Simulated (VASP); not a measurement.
A calculation with VASP 6.6.1 of CrWN2 (ASE script, structure from a POSCAR):

The input run.py:

```python
from ase.calculators.vasp import Vasp
from ase.dft.bandgap import bandgap
from ase.io import read

atoms = read('POSCAR')
atoms.set_initial_magnetic_moments([0.0, 3.0, 0.0, 0.0])
calc = Vasp(
    directory='calc',
    xc='rpbe',
    pp='PBE',
    setups='minimal',
    prec='Accurate',
    encut=500,
    ediff=1e-07,
    ismear=0,
    sigma=0.1,
    lreal=False,
    lasph=True,
    nelm=100,
    algo='Normal',
    isif=2,
    lwave=False,
    lcharg=False,
    ispin=2,
    lorbit=11,
    lmaxmix=4,
    kpts=[11, 11, 11],
    gamma=True,
)
atoms.calc = calc

print('energy (eV):', atoms.get_potential_energy())
print('free energy (eV):', atoms.get_potential_energy(force_consistent=True))
print('forces (eV/A):')
print(atoms.get_forces())
print('stress (eV/A^3, Voigt):', atoms.get_stress())
print('Fermi level (eV):', calc.get_fermi_level())
print('moment (muB):', atoms.get_magnetic_moment())
print('site moments (muB):', atoms.get_magnetic_moments())
gap, top, bottom = bandgap(calc)
print('band gap (eV):', gap, 'from (spin, k, band)', top, 'to', bottom)
```

Contents of POSCAR:

```
CrWN2
1.0
    1.4284568561      0.8247199504      5.3295469576
   -1.4284568561      0.8247199504      5.3295469576
    0.0000000000     -1.6494399008      5.3295469576
W Cr N
1 1 2
Direct
    0.0016120000      0.0016120000      0.0016120000
    0.1679060000      0.1679060000      0.1679060000
    0.7526320000      0.7526320000      0.7526320000
    0.5830490000      0.5830490000      0.5830490000
```

Potentials or basis: VASP PAW PBE potentials, release 64 (W, Cr, N).

Launch:

```bash
$ python run.py
```

The cell comes from a database or a generator and needn't be the stable form of this composition.

Write the same calculation in another form: native input, structure from a POSCAR.

As run:

The input INCAR:

```
SYSTEM = CrWN2
  PREC = Accurate
  ENCUT = 500
  EDIFF = 1E-7
  ISMEAR = 0
  SIGMA = 0.1
  LREAL = .False.
  LASPH = .True.
  NELM = 150
  ALGO = Normal
  ISIF = 2
  LWAVE = .False.
  LCHARG = .False.
  ISPIN = 2
  MAGMOM = 0 3 0 0
  LORBIT = 11
  LMAXMIX = 4
  GGA = RP
```

The input KPOINTS:

```
regular mesh
0
Gamma
  11 11 11
  0 0 0
```

Contents of POSCAR:

```
CrWN2
5.579
    0.256041737964      0.147825766338      0.955287140635
   -0.256041737964      0.147825766338      0.955287140635
    0.000000000000     -0.295651532676      0.955287140635
W Cr N
1 1 2
Direct
    0.0016120000      0.0016120000      0.0016120000
    0.1679060000      0.1679060000      0.1679060000
    0.7526320000      0.7526320000      0.7526320000
    0.5830490000      0.5830490000      0.5830490000
```

Potentials or basis: VASP PAW PBE potentials, release 64 (W, Cr, N).

Command:

```bash
$ cat potpaw_PBE.64/W/POTCAR potpaw_PBE.64/Cr/POTCAR potpaw_PBE.64/N/POTCAR > POTCAR
$ mpirun -np 1 vasp_std > vasp.out
```

Both were run:

|  | ASE script, structure from a POSCAR | native input, structure from a POSCAR |
| --- | --- | --- |
| Pressure | 13.0 GPa | 13.0 GPa |
| Largest force | 0.543 eV/Å | 0.543 eV/Å |
| Band gap on the k mesh | none (metal or under the smearing width) | none (metal or under the smearing width) |
| Net moment | 2.48 μB per cell | 2.48 μB per cell |
| Site moments | W +0.07; Cr +2.34; N -0.01, +0.01 μB | W +0.07; Cr +2.34; N -0.01, +0.01 μB |
| Valence electrons inside the program's atomic spheres | W 5.82; Cr 5.54; N 3.74, 3.75 | W 5.82; Cr 5.54; N 3.74, 3.75 |

Keys that steer only the numerical path or the files written may differ.

Caveat: the PAW data sets were made with another functional, which shifts forces and pressure a little; a cell with one magnetic atom can't hold antiferromagnetic order, which such compounds often take.

Cost: of two timed runs behind this (RPBE single point; inputs of 4 atoms), the shorter took 16 min of wall time and the longer 17 min, on one MPI rank of Intel Xeon Platinum 8259CL (Skylake/Cascade Lake). The hosts were shared, so the times are rough.
